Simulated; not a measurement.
What moves the pressure of LaSb?

```
CELL_PARAMETERS angstrom
0.00000 3.28119 3.28119
3.28119 0.00000 3.28119
3.28119 3.28119 0.00000
ATOMIC_POSITIONS crystal
La 0.00000 0.00000 0.00000
Sb 0.50000 0.50000 0.50000
```

Atom numbers follow the list: La1, Sb2.

The cell is the one relaxed in the Materials Project (mp-1065), not relaxed further here; entries there can be hypothetical.

Theory: DFT, r2SCAN, all-electron LAPW, scalar-relativistic.

Sampling and basis: a Γ-centred 9×9×9 k mesh, Fermi–Dirac smearing of 0.05 eV, basis error target 0.25 meV/atom, no spin polarisation.

Spin–orbit coupling is off unless a change turns it on.

In this reference run the pressure is 0.0 GPa (positive in compression). Each change below is made alone, on the same k mesh, with fractional coordinates held unless an atom is moved; x, y and z are the Cartesian axes.

Q: One change shifts the pressure by -1.1 GPa. Which?
A. functional pbesol
B. no relativity
C. volume scaled by 1.02
D. functional pbe
E. xy engineering shear strain of +4 %
F. functional lda

A: C. The others give: no relativity, +1.8 GPa; functional pbe, -0.3 GPa; xy engineering shear strain of +4 %, 0.0 GPa; functional pbesol, -2.6 GPa; functional lda, -3.9 GPa.

Timing: 7 timed runs behind this (inputs of 2 atoms) needed 19 to 90 s of wall time each (median 32 s), on one thread of Arm Neoverse V1 (where recorded). Some hosts were shared, and the program was a development build.
